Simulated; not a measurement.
NbRu: strain energy, fitted

NbRu, P4/mmm, a = 3.025 Å, c = 3.382 Å. The structure is a COD entry; whether it is the stable form wasn't checked. The program: PBEsol, PAW, 420 eV, Γ-centred 18×18×16 mesh on 2 atoms, Gaussian smearing 0.10 eV; no spin polarisation. Series: biaxial strain in the a-b plane, c and atoms relaxed; x is the strain in per cent. y is the free energy over the unstrained cell, V0 = 15.479 Å³/atom.

```tsv
x (%)	y (meV/atom)
-3.0	?
-2.0	11.43
-1.0	3.19
0.0	0.00
1.0	2.27
2.0	10.09
3.0	20.82
```

Fit y = c2 x² + c3 x³ to the other rows, turn c2 into a modulus, and predict the missing energy.

Least squares on the rows shown. y = 2.6631 x² − 0.11249 x³. In eV per unit strain² c2 is 26.63; M is the biaxial modulus (E = M V0 ε²): 26.63 × 160.2 / (15.479) = 276 GPa. With a term in x⁴ added, the coefficient of x² becomes 2.771, 4 % more, which shows how far this figure hangs on the form. At x = -3.0 the fit asked for gives 27.01 meV/atom. The run gave 25.58 meV/atom, so the fit is 1.43 meV/atom too high, 5.6 % of the span of the series, against an rms of 0.28 meV/atom on the fitted rows. The row lies outside the fitted range. With a term in x⁴ added, a fit to the same known rows predicts 25.69 meV/atom, so most of the miss is curvature that the known rows already hold.

Wall-clock times with 2 atoms in the input, where recorded: PBEsol single point, 16 s; PBEsol cell relaxation (6 runs), 64 to 91 s each. They ran on one thread of Arm Neoverse V2. This isn't a like-for-like benchmark. The hosts were shared, so the times are rough. The program was a development build.
